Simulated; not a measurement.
A run of the program is set up as follows.

input.yaml

```yaml
crystal:
  lattice:
    - [3.841857, 0.0, 0.0]
    - [0.0, 3.841857, 0.0]
    - [0.0, 0.0, 5.427798]
  atoms:
    - { symbol: Ba, position: [0.507986, 0.512987, 0.499219] }
    - { symbol: Sr, position: [-0.004492, -0.011107, -0.003052] }
    - { symbol: O, position: [-0.001461, 0.009128, 0.50092] }
    - { symbol: O, position: [0.494808, 0.492044, -0.00209] }
hamiltonian:
  xc: pbe
  pseudopotentials: { kind: paw }
kpoints:
  mp_grid: { grid: [7, 7, 5] }
scf:
  occupations: { method: fermi_dirac, width: 0.05 }
output:
  forces: true
  stress: true
  eigenvalues: true
```

Potentials or basis: built-in PAW.

Launch:

```sh
$ dft run input.yaml --threads 2 --pin off --max-ram 5120MiB --backend cpu --events-out ev --progress --plain --runs-dir out
```

Problem. Estimate the band gap on the k mesh.

Solution. 2.38 eV, indirect (least direct gap 2.47 eV).

Problem. Predict the largest force.

Solution. 0.204 eV/Å.

Stress tensor (GPa, compression positive):
```
-1.09  0.04  0.01
 0.04 -1.18  0.02
 0.01  0.02 -1.15
```

Caveat: odd divisions of the mesh miss points on the zone boundary, where band edges often lie, so the gap on the mesh can be too wide; spin-orbit coupling is left out, which moves the levels of the heavy elements. A k mesh can miss the band edges.

Time and hardware: the PBE single point behind this (4 atoms in its input) took 10 s of wall time on 2 threads of Arm Neoverse V2, with a peak memory of 0.49 GiB. The host was shared, and the program was a development build.
